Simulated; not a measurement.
**CoSn2: convergence and cost**

The task here is to estimate one member of a computed series from the others.

Method: DFT PBE, scalar-relativistic, plane waves, PAW for the base; runs at other levels say so in their headings and inputs.

### The structure to begin with

Symmetry: I4/mcm, No. 140, tetragonal system. The conventional cell has a = 6.365 Å, b = 6.365 Å, c = 5.457 Å, α = 90.00°, β = 90.00°, γ = 90.00°. Co (site symmetry 422) has 2 Co at 2.73 Å and 8 Sn at 2.76 Å as nearest neighbours. Sn (site symmetry m2m) is surrounded by 4 Co at 2.76 Å and 1 Sn at 2.84 Å.

As a file:

```cif
data_structure
_symmetry_space_group_name_H-M 'P 1'
_symmetry_Int_Tables_number 1
_cell_length_a 5.2632
_cell_length_b 5.2632
_cell_length_c 5.2632
_cell_angle_alpha 105.590
_cell_angle_beta 105.590
_cell_angle_gamma 117.549
_cell_volume 110.54
loop_
_atom_site_label
_atom_site_type_symbol
_atom_site_fract_x
_atom_site_fract_y
_atom_site_fract_z
_atom_site_occupancy
Co1 Co 0.25000 0.25000 0.00000 1
Co2 Co 0.75000 0.75000 0.00000 1
Sn1 Sn 0.65800 0.15800 0.81600 1
Sn2 Sn 0.15800 0.34200 0.50000 1
Sn3 Sn 0.34200 0.84200 0.18400 1
Sn4 Sn 0.84200 0.65800 0.50000 1
```

Source of the structure: the Crystallography Open Database. It is taken as it stands there.

The first run:

Contents of input.yaml:

```yaml
crystal:
  lattice:
    - [-3.1825, 3.1825, 2.7285]
    - [3.1825, -3.1825, 2.7285]
    - [3.1825, 3.1825, -2.7285]
  atoms:
    - { symbol: Co, position: [0.25, 0.25, 0.0], spin: 3.0 }
    - { symbol: Co, position: [0.75, 0.75, 0.0], spin: 3.0 }
    - { symbol: Sn, position: [0.658, 0.158, 0.816] }
    - { symbol: Sn, position: [0.158, 0.342, 0.5] }
    - { symbol: Sn, position: [0.342, 0.842, 0.184] }
    - { symbol: Sn, position: [0.842, 0.658, 0.5] }
basis:
  ecutwfc: 420
kpoints:
  mp_grid: { grid: [4, 4, 4] }
hamiltonian:
  xc: pbe
scf:
  occupations: { method: gaussian, width: 0.1 }
output:
  forces: true
  stress: true
  eigenvalues: true
  populations: true
magnetization:
  spin_polarized: true
```

The run is started by

```
dft run input.yaml --threads 1 --pin off --max-ram 2560MiB --backend cpu --events-out ev --progress --plain --runs-dir out
```

Among the steps run: Probe: one point at the start; The base run, for reference; Functional set to LDA; Functional set to PBEsol; Functional: r2SCAN.

One of the session's tables, all rows but one given; the rest of the session is left out.

It belongs to the step «The sweep of the functional side by side». 

| functional | pressure (GPa) | largest force (eV/Å) |
| --- | --- | --- |
| PBE | 1.0 | 0.855 |
| LDA | -7.1 | 0.880 |
| PBEsol | -4.1 | 0.873 |
| r2SCAN | ? | ? |

Q: Estimate the row for r2SCAN from the others.

**Answer.** pressure (GPa): -2.4; largest force (eV/Å): 0.929. In the column «pressure (GPa)» it lies between PBEsol (-4.1) and PBE (1.0).

To keep in mind: The listed cell is far from this method's equilibrium (1.0 GPa, forces up to 0.85 eV/Å), so its values are not those of the relaxed crystal. Spin polarisation is off in the runs that give these values; a magnetic solution could lie lower. Warnings in the runs' records: seeded moment not kept.

Wall time of the runs with 6 atoms in the input, where recorded: PBE single point (2 runs), 7.3 to 9.2 s each; LDA single point, 18 s; PBEsol single point, 25 s; r2SCAN single point, 45 s; PBE single point with spin-orbit coupling, 4.2 min. They ran on one thread of AMD EPYC 9R45 (Zen 5) or Intel Xeon at 2.7 GHz. Each time covers all that its run computed. The hosts were shared with other jobs. The program was a development build.
